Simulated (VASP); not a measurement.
TlBr, 2 atoms in the cell. The structure is cubic, space group Fm-3m (No. 225). Conventional cell: a = 6.684 Å, b = 6.684 Å, c = 6.684 Å, α = 90.00°, β = 90.00°, γ = 90.00°. Tl (site symmetry m-3m) has 6 Br at 3.34 Å as nearest neighbours. Br (site symmetry m-3m) is surrounded by 6 Tl at 3.34 Å. The cell comes from a database or a generator and needn't be the stable form of this composition.

* Program: VASP 6.6.1
* Task: optical spectrum
* Functional: RPBE
* Dispersion: D3
* Potentials or basis: VASP PAW PBE potentials, release 64 (Tl_d, Br)
* Cutoff: 520 eV
* k mesh: 5 × 5 × 5
* Occupations: gaussian, width 0.05 eV
* Spin: spin-orbit coupling, no magnetisation
* Further INCAR settings: ALGO = Normal; EDIFF = 1e-07; NBANDS = 84

Potentials or basis: VASP PAW PBE potentials, release 64 (Tl_d, Br).

Launch:

```bash
$ cat potpaw_PBE.64/Tl_d/POTCAR potpaw_PBE.64/Br/POTCAR > POTCAR
$ mpirun -np 1 vasp_ncl > vasp.out
```

Hardware: 1 thread of Intel(R) Xeon(R) 6975P-C (Granite Rapids), with other jobs on the host.

Task: Estimate the wall time of this run.

Result: Wall time 76 s on 1 thread of Intel(R) Xeon(R) 6975P-C (Granite Rapids), on a shared host, peak memory 0.44 GiB. Counts: scf iterations 16, k points 10.
